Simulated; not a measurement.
A first try at a ranking of polymorphs by energy of 2 structures of NaHF2, using the Python package of the program (0.2.0).

Run as a notebook:

In [1]:
```python
import dft as az
import numpy as np
import spglib

PHASES = {
    "C2": (
        [[2.53409, -2.86167, 0.0], [2.53409, 2.86167, 0.0], [-0.51649, 0.0, 3.20284]],
        [
            ("Na", [0.26275, 0.73725, 0.5]),
            ("H", [0.90168, 0.09832, 0.0]),
            ("F", [0.12314, 0.28347, 0.89062]),
            ("F", [0.71653, 0.87686, 0.10938]),
        ],
    ),
    "R-3m": (
        [[1.737, 1.00286, 4.58333], [-1.737, 1.00286, 4.58333], [0.0, -2.00571, 4.58333]],
        [
            ("Na", [0.0, 0.0, 0.0]),
            ("H", [0.5, 0.5, 0.5]),
            ("F", [0.4176, 0.4176, 0.4176]),
            ("F", [0.5824, 0.5824, 0.5824]),
        ],
    ),
}


def build(vectors, sites):
    crystal = az.Crystal(lattice=az.Lattice.of(vectors))
    for symbol, position in sites:
        crystal = crystal.atom(symbol, position)
    return crystal
```

In [2]:
```python
def run_phase(name, crystal):
    calc = (
        crystal.calculation()
        .functional("PBEsol")
        .basis(470)
        .kpoints(spacing=0.3)
        .occupations("fermi_dirac", width=0.02)
        .stress()
        .band_table()
    )
    calc = calc.relax(force_tolerance=0.03, max_steps=30, cell=True)
    return calc.run(threads=1)


def space_group(outcome):
    sites = outcome.report["lattice"]["sites"]
    kinds = sorted({site["symbol"] for site in sites})
    cell = (outcome.lattice.cell_ang, [site["position_frac"] for site in sites], [kinds.index(site["symbol"]) for site in sites])
    return spglib.get_spacegroup(cell, symprec=0.01)
```

In [3]:
```python
def volume_per_atom(outcome):
    return abs(np.linalg.det(outcome.lattice.cell_ang)) / len(outcome.lattice.sites)
```

In [4]:
```python
def gap_ev(outcome):
    # nan where the run reports no band edges: a metal, overlapping bands, or a gap that is small against the smearing
    edges = outcome.report().get("band_edges_ev")
    return edges[1] - edges[0] if edges else float("nan")
```

In [5]:
```python
phases = {name: build(*cell) for name, cell in PHASES.items()}
```

In [6]:
```python
done = {}
for name, crystal in phases.items():
    try:
        done[name] = run_phase(name, crystal)
    except az.NonConvergedError as error:
        print(name, "did not converge:", str(error)[:120])
```

In [7]:
```python
energy = {name: o.report["energy_sigma0_ev"] / len(o.lattice.sites) for name, o in done.items()}
lowest = min(energy.values())
rows = [(name, len(o.lattice.sites), 1000 * (energy[name] - lowest), space_group(o), volume_per_atom(o), gap_ev(o)) for name, o in done.items()]
rows.sort(key=lambda row: row[2])
print("     phase       atoms  dE (meV/atom)  space group  V (A^3/atom)    gap (eV)")
for row in rows:
    print(f"{str(row[0]):>10}  {row[1]:10d}  {row[2]:13.1f}  {str(row[3]):>11}  {row[4]:12.3f}  {row[5]:10.2f}")
```
```text
Traceback (most recent call last):
  File "<cell 7>", line 3, in <module>
    rows = [(name, len(o.lattice.sites), 1000 * (energy[name] - lowest), space_group(o), volume_per_atom(o), gap_ev(o)) for name, o in done.items()]
                                                                                                             ~~~~~~^^^
  File "<cell 4>", line 3, in gap_ev
    edges = outcome.report().get("band_edges_ev")
            ~~~~~~~~~~~~~~^^
TypeError: 'dict' object is not callable
```

What is wrong, and how is it mended?

The fault: report is a dict, not a method. The correction:

```diff
--- before
+++ after
@@
     # nan where the run reports no band edges: a metal, overlapping bands, or a gap that is small against the smearing
-    edges = outcome.report().get("band_edges_ev")
+    edges = outcome.report.get("band_edges_ev")
     return edges[1] - edges[0] if edges else float("nan")
```

The cells in order, each with its output:

(earlier cells as before)

In [4]:
```python
def gap_ev(outcome):
    # nan where the run reports no band edges: a metal, overlapping bands, or a gap that is small against the smearing
    edges = outcome.report.get("band_edges_ev")
    return edges[1] - edges[0] if edges else float("nan")
```

In [5]:
```python
phases = {name: build(*cell) for name, cell in PHASES.items()}
```

In [6]:
```python
done = {}
for name, crystal in phases.items():
    try:
        done[name] = run_phase(name, crystal)
    except az.NonConvergedError as error:
        print(name, "did not converge:", str(error)[:120])
```

In [7]:
```python
energy = {name: o.report["energy_sigma0_ev"] / len(o.lattice.sites) for name, o in done.items()}
lowest = min(energy.values())
rows = [(name, len(o.lattice.sites), 1000 * (energy[name] - lowest), space_group(o), volume_per_atom(o), gap_ev(o)) for name, o in done.items()]
rows.sort(key=lambda row: row[2])
print("     phase       atoms  dE (meV/atom)  space group  V (A^3/atom)    gap (eV)")
for row in rows:
    print(f"{str(row[0]):>10}  {row[1]:10d}  {row[2]:13.1f}  {str(row[3]):>11}  {row[4]:12.3f}  {row[5]:10.2f}")
```
```text
     phase       atoms  dE (meV/atom)  space group  V (A^3/atom)    gap (eV)
      R-3m           4            0.0   R-3m (166)        12.000        6.90
        C2           4           64.8       C2 (5)        11.222        6.56
```

Along an axis with an odd division the mesh misses the point at one half; a gap read on a finite mesh is an upper bound on this functional's gap. Semilocal gaps usually lie well under measured ones. The cells come from databases of deposited and of computed structures, and not all need be stable phases. Gaps and levels are Kohn-Sham values on a finite set of k-points. The ranking holds among these structures alone, at zero temperature; the ground state may be another structure. Differences under 10 to 15 meV an atom lie within the error of mesh and functional. Timing: 59 s on 1 thread of Arm Neoverse V2, on a shared host, peak memory 0.46 GiB.
